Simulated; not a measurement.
CuO:

```
Cu O
1.0
     0.18960   -2.17229   -2.04314
    -2.01972    0.10630   -1.95984
     2.38320    2.28584   -4.38944
Cu O
2 2
Direct
  0.45623 0.53069 0.48541
  0.97428 0.98587 0.02436
  0.80166 0.74472 0.73928
  0.26782 0.23873 0.25095
```

The cell comes from a database or a generator and needn't be the stable form of this composition.

The cell isn't the ideal one: all atoms moved at random, sigma 0.1 Å a component, cell strained at random, sigma 0.1.

Base run:

- Program: an electronic-structure code
- Functional: r2SCAN
- Potentials or basis: built-in PAW
- Cutoff: 500 eV (not typed: the program's choice for these potentials)
- k mesh: 10 × 10 × 5
- Occupations: fermi-dirac, width 0.05 eV
- Spin: no spin polarisation
- Hubbard terms: Cu d U = 2 eV

Its results: band gap on the k mesh none (metal or under the smearing width); pressure -10.0 GPa; largest force 1.639 eV/Å.

Q: The run is repeated on the same cell with these changes: hubbard terms from Cu d U = 2 eV to none; hubbard projectors from ortho-atomic (the default) to none. What comes out?

A: Band gap on the k mesh none (metal or under the smearing width); pressure -10.8 GPa; largest force 1.654 eV/Å.

Caveats: the run has no spin polarisation; the PAW data sets come from PBE, with cores solved anew for the run's functional, which leaves a small shift of forces and pressure; forces of over 1 eV/Å show positions far from the minimum, so gaps and moduli don't describe the material at rest; U without spin polarisation on a metal has little footing (some runs); semilocal functionals often make such compounds metallic where correlation or magnetic order opens a gap, which also shifts bond lengths (some runs).

Wall-clock times with 4 atoms in the input: r2SCAN band structure, 56 s; r2SCAN+U band structure, 63 s. They ran on 2 threads of Arm Neoverse V1. Launch command: `dft run input.yaml --threads 2 --pin off --max-ram 5632MiB --backend cpu --events-out ev --progress --plain --runs-dir out`. This isn't a like-for-like benchmark. The hosts were shared, so the times are rough. The program was a development build.
